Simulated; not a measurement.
Write the native input for the program that does the following.

```
Task                    : single point
Functional              : HSE06 form with a typed share of exact exchange
Potentials or basis     : built-in PAW
Cutoff                  : 420 eV (not typed: the program's choice for these potentials)
k mesh                  : 6 × 6 × 6
Occupations             : fermi-dirac, width 0.05 eV
Spin                    : no spin polarisation
Share of exact exchange : 0.15
```

The system is BaO2.

```
Ba O
1.0
    -1.90080    1.90080    3.38930
     1.90080   -1.90080    3.38930
     1.90080    1.90080   -3.38930
Ba O
1 2
Direct
  0.00000 0.00000 0.00000
  0.60930 0.60930 0.00000
  0.39070 0.39070 0.00000
```

The input as run:

input.yaml

```yaml
crystal:
  lattice:
    - [-1.9008, 1.9008, 3.3893]
    - [1.9008, -1.9008, 3.3893]
    - [1.9008, 1.9008, -3.3893]
  atoms:
    - { symbol: Ba, position: [0.0, 0.0, 0.0] }
    - { symbol: O, position: [0.6093, 0.6093, 0.0] }
    - { symbol: O, position: [0.3907, 0.3907, 0.0] }
hamiltonian:
  xc:
    exchange: pbe
    correlation: pbe
    exx: { coeff: 0.15, omega: 0.2078699 }
  pseudopotentials: { kind: paw }
kpoints:
  mp_grid: { grid: [6, 6, 6] }
scf:
  occupations: { method: fermi_dirac, width: 0.05 }
output:
  forces: true
  stress: true
  eigenvalues: true
  write_density: true
  write_potential: true
  elf: true
  volumetric_format: npy
```

Potentials or basis: built-in PAW.

Command:

```sh
$ dft run input.yaml --threads 2 --pin off --max-ram 5632MiB --backend cpu --events-out ev --progress --plain --runs-dir out
```

It gave:

| Item | Value |
| --- | --- |
| Pressure | 1.2 GPa |
| Largest force | 0.381 eV/Å |
| Band gap on the k mesh | 3.18 eV, direct |

Caveat: the pressure holds a Pulay correction of +0.4 GPa for the finite cutoff; spin-orbit coupling is left out, which moves the levels of the heavy elements; the PAW data sets come from PBE, with cores solved anew for the run's functional, which leaves a small shift of forces and pressure; the thresholds are loose for stress.

It took 28 s on 2 threads of Arm Neoverse V2, on a shared host, peak memory 1.6 GiB.
